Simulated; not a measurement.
Runs of the program on GaAs. The structure is orthorhombic, space group Imm2 (No. 44). The conventional cell has a = 4.956 Å, b = 5.263 Å, c = 2.970 Å, α = 90.00°, β = 90.00°, γ = 90.00°. As (site symmetry mm2) has 4 Ga at 2.67 to 2.69 Å and 2 As at 2.97 Å as nearest neighbours. Ga (site symmetry mm2) has 4 As at 2.67 to 2.69 Å and 2 Ga at 2.97 Å as nearest neighbours. Measurements of this composition are mostly on another form, of space group No. 216.

| task | level | cell | smearing | gap on the mesh (eV) | pressure (GPa) | relaxed volume (Å³/atom) | largest force (eV/Å) |
| --- | --- | --- | --- | --- | --- | --- | --- |
| single point | PBE | as given | gaussian 0.025 eV | none | -0.1 | - | 0.01 |
| single point | PBE | as given | gaussian 0.027 eV | none | -0.1 | - | 0.01 |
| relaxation of cell and atoms | PBEsol+D4 | relaxed | fermi-dirac 0.05 eV | none | 0.0 | 17.73 | - |
| single point | PBE | as given | gaussian 0.028 eV | none | -0.1 | - | 0.01 |
| relaxation of cell and atoms | PBE+D3(BJ) | relaxed | fermi-dirac 0.05 eV | none | 0.0 | 18.40 | - |
| relaxation of cell and atoms | revPBE+D4 | relaxed | fermi-dirac 0.05 eV | none | 0.0 | 17.94 | - |
| relaxation of cell and atoms | PBE+D4 | relaxed | fermi-dirac 0.05 eV | none | 0.0 | (a) | - |
| relaxation of cell and atoms | RPBE+D4 | relaxed | fermi-dirac 0.05 eV | none | 0.0 | 17.81 | - |
| relaxation of cell and atoms | PBEsol+D3(BJ) | relaxed | fermi-dirac 0.05 eV | none | 0.0 | 17.53 | - |
| single point | PBE | as given | gaussian 0.026 eV | none | -0.1 | - | 0.01 |
| relaxation of cell and atoms | revPBE+D3(BJ) | relaxed | fermi-dirac 0.05 eV | none | 0.0 | (b) | - |
| relaxation of cell and atoms | RPBE+D3(BJ) | relaxed | fermi-dirac 0.05 eV | none | 0.0 | 15.33 | - |

Alike in all rows: potentials or basis built-in PAW; no spin polarisation; k mesh 10 × 10 × 10; cutoff (eV) 420.

Fill in the values left out.

(a) 18.28; (b) 18.00.

Caveats: the plane-wave basis is chosen anew once the cell has moved, so the energies of steps on either side of that aren't comparable (some runs); pairwise dispersion overbinds metals, which lowers pressure and volume (some runs); the PAW data sets come from PBE, with cores solved anew for the run's functional, which leaves a small shift of forces and pressure (some runs); the volume moved by over 15 % (some runs).

A k mesh can miss the band edges, and the runs leave out spin-orbit coupling on As, Ga.

A gap of «none» marks a metal or a gap under the smearing width.

Run times: 12 timed runs behind this (inputs of 2 atoms) took 6.7 s to 1.8 min of wall time each (median 57 s), on 2 threads of Intel Xeon Platinum 8488C (Sapphire Rapids). Among them: PBE single point (4 runs), 6.7 to 9.6 s each; RPBE+D4 cell relaxation, 57 s; revPBE+D4 cell relaxation, 57 s; revPBE+D3(BJ) cell relaxation, 62 s; PBE+D3(BJ) cell relaxation, 67 s; RPBE+D3(BJ) cell relaxation, 1.8 min. Launch command: `dft run input.yaml --threads 2 --pin off --max-ram 5632MiB --backend cpu --events-out ev --progress --plain --runs-dir out`. The times give a sense of scale, and aren't a controlled comparison. The hosts were shared, and the program was a development build.
